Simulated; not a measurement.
# InCuSe2: how the settings move a single-point run

How sensitive is a single-point run of InCuSe2 to its settings? A reference run comes first, then one run with altered input.

Program: an electronic-structure code. Level of theory: reference: DFT, PBE, all-electron PAW with datasets made for the crystal, scalar-relativistic. These are calculated values, not measurements.

## 1. The starting structure

Symmetry: I-42d, No. 122, tetragonal system. The conventional cell has a = 5.806 Å, b = 5.806 Å, c = 11.658 Å, α = 90.00°, β = 90.00°, γ = 90.00°. Around In (site symmetry -4) lie 4 Se at 2.62 Å. Cu (site symmetry -4) is surrounded by 4 Se at 2.42 Å. Se (site symmetry 2) has 2 Cu at 2.42 Å and 2 In at 2.62 Å as nearest neighbours.

Structure file:

```cif
data_structure
_symmetry_space_group_name_H-M 'I-42d'
_symmetry_Int_Tables_number 122
_cell_length_a 5.8060
_cell_length_b 5.8060
_cell_length_c 11.6581
_cell_angle_alpha 90.000
_cell_angle_beta 90.000
_cell_angle_gamma 90.000
_cell_volume 392.99
loop_
_atom_site_label
_atom_site_type_symbol
_atom_site_symmetry_multiplicity
_atom_site_Wyckoff_symbol
_atom_site_fract_x
_atom_site_fract_y
_atom_site_fract_z
_atom_site_occupancy
In1 In 4 b 0.50000 0.50000 0.00000 1
Cu1 Cu 4 a 0.00000 0.00000 0.00000 1
Se1 Se 8 d 0.22016 0.25000 0.12500 1
```

## 2. Baseline

The input, input.yaml:

```yaml
crystal:
  lattice:
    - [-2.902997857, 2.902997857, 5.8290345014]
    - [2.902997857, -2.902997857, 5.8290345014]
    - [2.902997857, 2.902997857, -5.8290345014]
  atoms:
    - { symbol: In, position: [0.5, 0.5, 0.0] }
    - { symbol: In, position: [0.25, 0.75, 0.5] }
    - { symbol: Cu, position: [0.0, 0.0, 0.0] }
    - { symbol: Cu, position: [0.75, 0.25, 0.5] }
    - { symbol: Se, position: [0.375, 0.34516103, 0.47016103] }
    - { symbol: Se, position: [0.875, 0.90483897, 0.52983897] }
    - { symbol: Se, position: [0.65483897, 0.125, 0.02983897] }
    - { symbol: Se, position: [0.09516103, 0.625, 0.97016103] }
kpoints:
  mp_grid: { grid: [7, 7, 7] }
  band_path:
    path:
      - [0.0, 0.0, 0.0]
      - [0.0, 0.0, 0.5]
      - [0.25, 0.25, 0.25]
      - [0.0, 0.5, 0.0]
      - [0.0, 0.0, 0.0]
      - [0.5, 0.5, -0.5]
      - [0.312006924, 0.687993076, -0.312006924]
      - [-0.312006924, 0.312006924, 0.312006924]
      - [0.0, 0.0, 0.0]
    npoints: 8
scf:
  occupations: { method: fermi_dirac, width: 0.05 }
hamiltonian:
  xc: pbe
  pseudopotentials: { kind: all_electron, datasets: crystal }
output:
  forces: true
  stress: true
  eigenvalues: true
  efg: { contact_densities: true }
```

Command:

```sh
> dft run input.yaml --threads 4 --pin off --max-ram 10240MiB --backend cpu --events-out ev --progress --plain --runs-dir out
```

The main lines of its log:

```text
[...]
Basis set: ecut = 240 eV, 1655 PW (Γ), exchange–correlation on 90×90×90 points (8 copies of the dense FFT grid, shifted against one another)
[...]
k-points: 40 of 343 (time reversal used)
[...]
SCF iter   1: F=—  HF=-674668.150439 eV  |F-HF|=—  |Δ(HF+E_count)|=         —  Δρ=5.49e-2  dr2=7.16e0  ethr=1.13e-2  ⟨swp⟩=3.0  Hψ=9082  notcnv=0
preconditioner: auto → Resta (q_TF=auto, 2.308 Å⁻¹)  ε∞=5.8  [insulator: Δε(μ)=0.189 eV  Ē_g=10.217 eV  σ=0.050 eV  W_gap=0.71  n_scr=36 (ndim 8)  ℏωp=22.5 eV  f_vac=0.000  D(μ)=0.31/eV (n_scr^D=0)  ε∞_Penn≈5.8]
SCF iter   2: F=—  HF=-674668.739789 eV  |F-HF|=—  |Δ(HF+E_count)|=   5.89e-1  Δρ=3.18e-2  dr2=3.24e0  ethr=9.95e-3  ⟨swp⟩=3.5  Hψ=4570  notcnv=0  defer=1
[...]
SCF iter  11: F=—  HF=-674666.646370 eV  |F-HF|=—  |Δ(HF+E_count)|=   2.96e-7  Δρ=1.71e-5  dr2=8.21e-7  ethr=1.12e-9  ⟨swp⟩=3.0  Hψ=4098  notcnv=0
SCF iter  12: F=-674666.646370 eV  HF=-674666.646370 eV  |F-HF|=1.47e-8  |Δ(HF+E_count)|=   1.82e-7  Δρ=1.96e-6  dr2=1.40e-8  ethr=1.12e-9  ⟨swp⟩=3.0  Hψ=3655  notcnv=0
[...]
SCF converged after 12 iterations
Free energy (F): -674666.646356 eV
[...]
E sigma→0 (E₀):  -674666.645699 eV
[...]
Fermi energy:    9.718718 eV
[...]
  P = ⅓ Tr σ = 2.1012 GPa (21.012 kbar)
[...]
```

Wall time 89 s (4 threads of AMD EPYC 7R43 (Zen 3), shared host); peak memory 2.3 GiB.

## 3. Again, with mp_grid.grid [4, 4, 4], mixing.algorithm msr1, mixing.beta 0.7

Edit input.yaml of step 2 so:

```diff
@@ -15,3 +15,3 @@
 kpoints:
-  mp_grid: { grid: [7, 7, 7] }
+  mp_grid: { grid: [4, 4, 4] }
   band_path:
@@ -30,2 +30,3 @@
   occupations: { method: fermi_dirac, width: 0.05 }
+  mixing: { algorithm: msr1, beta: 0.7 }
 hamiltonian:
```

Command:

```sh
> dft run input.yaml --threads 4 --pin off --max-ram 10240MiB --backend cpu --events-out ev --progress --plain --runs-dir out
```

What it wrote, shortened:

```text
[...]
In: output.efg is read without spin–orbit coupling, which moves field gradients at and beside such atoms by some per cent and up to a factor of two; PAW files take it under magnetization.noncollinear and magnetization.spin_orbit
[...]
Pseudopotentials: kind: all_electron
Pseudopotential: In, paw, valence charge 13, recommended cutoff 240 eV (normal), Koelling and Harmon's equation, gaussian nucleus
Pseudopotential: Cu, paw, valence charge 19, recommended cutoff 240 eV (normal), Koelling and Harmon's equation, gaussian nucleus
Pseudopotential: Se, paw, valence charge 16, recommended cutoff 240 eV (normal), Koelling and Harmon's equation, gaussian nucleus
Functional definition: PBE
[...]
Crystal: 8 atoms, lattice volume = 196.494 Å³
Basis set: ecut = 240 eV, 1655 PW (Γ), exchange–correlation on 90×90×90 points (8 copies of the dense FFT grid, shifted against one another)
Bands: 44, of which v1, the nominal top of the filled ones, is band 36 counted from 1 (35 counted from 0)
Symmetry: 8 space group operations
Space group: I-42d (ITA 122), of the structure as read, at distance tolerance 5.8e-5 Å
k-points: 13 of 64 (time reversal used)
[...]
SCF iter   1: F=—  HF=-674668.149088 eV  |F-HF|=—  |Δ(HF+E_count)|=         —  Δρ=5.47e-2  dr2=7.12e0  ethr=1.12e-2  ⟨swp⟩=3.4  Hψ=2942  notcnv=0
[...]
--- Forces (eV/Å), atoms counted from 1 ---
  atom   1  In     0.00000000     0.00000000     0.00000000
  atom   2  In     0.00000000    -0.00000000     0.00000000
  atom   3  Cu     0.00000000    -0.00000000    -0.00000000
  atom   4  Cu     0.00000000     0.00000000    -0.00000000
  atom   5  Se    -0.13756894     0.00000000    -0.00000000
  atom   6  Se     0.13756894     0.00000000     0.00000000
  atom   7  Se    -0.00000000     0.13756894    -0.00000000
  atom   8  Se     0.00000000    -0.13756894    -0.00000000
[...]
--- Stress (GPa, compression-positive) ---
        2.134010       0.000000       0.000000
       -0.000000       2.134010      -0.000000
        0.000000      -0.000000       2.134342
  P = ⅓ Tr σ = 2.1341 GPa (21.341 kbar)
  It holds what live shells' own plane waves past their cutoff add
--- PAW observables at the nuclei: V_zz in 10²¹ V/m², potentials from the cell's mean, atoms counted from 1 ---
[...]
            electrostatic potential = -7936.070705 V   contact ρ = 1132952.185514 e/Å³
[...]
            electrostatic potential = -7936.070705 V   contact ρ = 1132952.185514 e/Å³
[...]
            electrostatic potential = -3755.553221 V   contact ρ = 147621.523794 e/Å³
[...]
            electrostatic potential = -3755.553221 V   contact ρ = 147621.523794 e/Å³
[...]
            electrostatic potential = -4710.050316 V   contact ρ = 262950.302200 e/Å³
[...]
            electrostatic potential = -4710.050316 V   contact ρ = 262950.302200 e/Å³
[...]
            electrostatic potential = -4710.050316 V   contact ρ = 262950.302200 e/Å³
[...]
            electrostatic potential = -4710.050316 V   contact ρ = 262950.302200 e/Å³
--- Band table (eV; the first three rows and the last of 13) ---
[...]
```

Run time: 71 s. Hardware: 4 threads of AMD EPYC 7R43 (Zen 3), shared host; peak memory 2.3 GiB.

Changing the k-point mesh and mixing moves the energy by +0.6 meV/atom. The energy is not variational in the mesh, so the sign tells nothing. Of the settings changed, the mesh is the one that moves energies this far.

## 4. Side by side

| run | ending | energy change | pressure (GPa) | gap (eV) | force (eV/Å) | cycles | time |
| --- | --- | --- | --- | --- | --- | --- | --- |
| reference | converged | 0 | 2.1 | 0.02 | 0.13 | 12 | 89 s |
| 1: mp_grid.grid [4, 4, 4], mixing.algorithm msr1, mixing.beta 0.7 | converged | +0.6 meV/atom | 2.1 | 0.02 | 0.14 | 12 | 71 s |

Residual by cycle in the longest SCF loop of each run; runs are numbered as in the table. The quantity is the density residual dr2, in eV.

```csv
cycle,reference,run 1
1,7.16,7.12
2,3.24,6.19
3,0.748,0.401
4,0.0701,0.0433
5,0.0118,0.0107
6,0.00183,0.00188
7,2.1e-4,1.7e-4
8,6.5e-5,3.4e-5
9,1.8e-5,4.0e-6
10,8.1e-7,1.6e-6
11,8.2e-7,6.2e-7
12,1.4e-8,1.2e-8
```

What this shows: Changing the k-point mesh and mixing moves the energy by +0.6 meV/atom. Sampling errors of the energy have no fixed sign. Of the settings changed, the mesh is the one that moves energies this far.
